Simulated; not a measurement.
YAu: what symmetry allows forces and stress to be

```
Y Au
1.0
     3.55900    0.00000    0.00000
     0.00000    3.55900    0.00000
     0.00000    0.00000    3.55900
Y Au
1 1
Direct
  0.50000 0.50000 0.50000
  0.04215 0.00000 0.00000
```

The calculation used DFT PBE, scalar-relativistic, plane waves, PAW.

Plane waves to 420 eV, a k mesh through Γ of 10×10×10 on the computed 2-atom cell and Gaussian smearing (0.10 eV); no spin polarisation.

This distorted cell has space group P4mm, with 8 operations.

Without a calculation: in which directions can each atom feel a force?

A force must be left unchanged by every operation that keeps its atom in place, so it lies in the space that those operations leave fixed. Atoms that the group maps onto each other feel forces of one size.
```
atom site symmetry operations at the site equivalent to atom allowed force (Cartesian)
  Y1            4mm                       8                   1   along (1.00, 0.00, 0.00)
 Au2            4mm                       8                   2   along (1.00, 0.00, 0.00)
```

That leaves 2 independent force components of 6, tied by 1 condition that the forces sum to zero, so 1 remains. A relaxation in this cell that keeps the symmetry moves the atoms in these directions alone.

And the stress tensor?

It must be invariant under the point group, which leaves 2 independent components: yz, xz, xy vanish; yy = zz.

Do the computed values obey this?

Yes. Forces (eV/Å):
```
Y1   0.391  0.000  0.000
Au2 -0.391  0.000  0.000
```

Stress (GPa, compression positive, xx yy zz yz xz xy): 4.19 4.45 4.45 0.00 0.00 0.00. The program imposes the same operations on density, forces and stress, so this confirms the analysis and is no independent test of the calculation.

Spin–orbit coupling is left out, which can shift energies with elements as heavy as these.

Timing: the PBE single point behind this (2 atoms in its input) took 15 s on one thread (processor not recorded). Launch command: `dft run input.yaml --threads 1 --pin off --max-ram 1331MiB --backend cpu --events-out ev --progress --plain --runs-dir out`. The program was a development build.
